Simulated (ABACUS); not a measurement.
Runs of ABACUS 3.10.1 on Nb. Symmetry: Im-3m, No. 229, cubic system. Conventional cell: a = 3.328 Å, b = 3.328 Å, c = 3.328 Å, α = 90.00°, β = 90.00°, γ = 90.00°. Around Nb (site symmetry m-3m) lie 8 Nb at 2.88 Å. 

```csv
task,level,potentials or basis,cell,k mesh,cutoff (eV),optimiser,force threshold,max steps,cell moves,SCF threshold on the density,mesh quality,gap on the mesh (eV),pressure (GPa),relaxed volume (Å³/atom)
relaxation of cell and atoms,PBEsol,"PseudoDojo NC SR 0.4.1 PBE standard, plane waves",relaxed,9 × 9 × 9,1116,ASE BFGS,0.03 eV/Å,60,yes,1e-08,not flagged,none,0.1,17.49
single point,TASK,"SG15 ONCV 1.2 PBE, plane waves",as given,7 × 7 × 7,1293,-,-,-,-,1e-08,coarse,none,235.6,-
relaxation of cell and atoms,TASK,"SG15 ONCV 1.2 PBE, plane waves",relaxed,7 × 7 × 7,1293,cg,0.01 eV/Å,-,-,1e-08,coarse,none,0.0,82.24
single point,BLYP,"PseudoDojo NC SR 0.5 PBE standard, DZP LCAO (the cutoffs set its grid)",as given,10 × 10 × 10,1361,-,-,-,-,1e-07,not flagged,none,(a),-
```

Alike in all rows: no spin polarisation; smearing fermi-dirac 0.05 eV.

Question: Fill in the values left out.

Answer: (a) 4.0.

Caveats: some runs use coarse meshes; the potentials were made for another functional, which shifts forces and pressure; the pressure on the cell as given is tens of GPa (some runs); the volume moved by over 15 % (some runs); the volume moved by +346 % from the deposited cell, more than functionals usually miss (some runs); the atomic orbitals were generated for these runs and aren't a published set (some runs); the basis of atomic orbitals isn't converged, which shifts pressures, moduli and gaps (some runs).

A k mesh can miss the band edges, and the runs leave out spin-orbit coupling on Nb.

A gap of «none» marks a metal or a gap under the smearing width.

Wall-clock times: PBEsol cell relaxation, 4.3 s; BLYP band structure, 5.7 s; TASK band structure, 25 s; TASK cell relaxation, 4.9 min. They ran on 4 MPI ranks of Intel Xeon Platinum 8259CL (Skylake/Cascade Lake) or Intel Xeon Platinum 8375C (Ice Lake). The times give a sense of scale, and aren't a controlled comparison. The hosts were shared with other jobs.
